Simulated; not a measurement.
Level of theory: DFT PBE, scalar-relativistic, plane waves, PAW, and for the lanthanide a 4f-in-core norm-conserving potential. Settings: cutoff 690 eV, Γ-centred meshes spaced at most about 0.3 Å⁻¹, and about 0.25 Å⁻¹ or finer for metals (2π included), Gaussian smearing. No spin polarisation.

Temperature and zero-point effects are left out.

Compare these two cells of TbZn, each relaxed at this level.

A. Space group Pm-3m (No. 221), cubic, a = 3.572 Å. Tb has 8 Zn at 3.09 Å and 6 Tb at 3.57 Å; Zn has 8 Tb at 3.09 Å and 6 Zn at 3.57 Å.

B. Space group P-6m2 (No. 187), hexagonal, a = 3.519 Å, c = 4.616 Å. Around Tb lie 6 Zn at 3.07 Å and 6 Tb at 3.52 Å; around Zn lie 6 Tb at 3.07 Å and 6 Zn at 3.52 Å.

Question: Which would you expect to be lower, and how large is the difference?

Answer: A is lower, by 291 meV/atom. A has the caesium chloride type, space group Pm-3m (No. 221), 22.8 Å³/atom and no gap on its mesh; B has space group P-6m2 (No. 187), 24.8 Å³/atom and no gap. Counting all near atoms (those within 1.25 times the shortest distance at each site; a plus sign parts nearer from farther groups), A has Tb 8+6, Zn 8+6 and B has Tb 6+6, Zn 6+6. The denser one is the lower, and pressure would at first widen the difference. Origin: A, reached from a cell as deposited in COD, among other starts; B, invented.

Cells relaxed within their symmetry can be saddle points.

The lanthanide is trivalent by construction, without f bands, f moments or other valences.
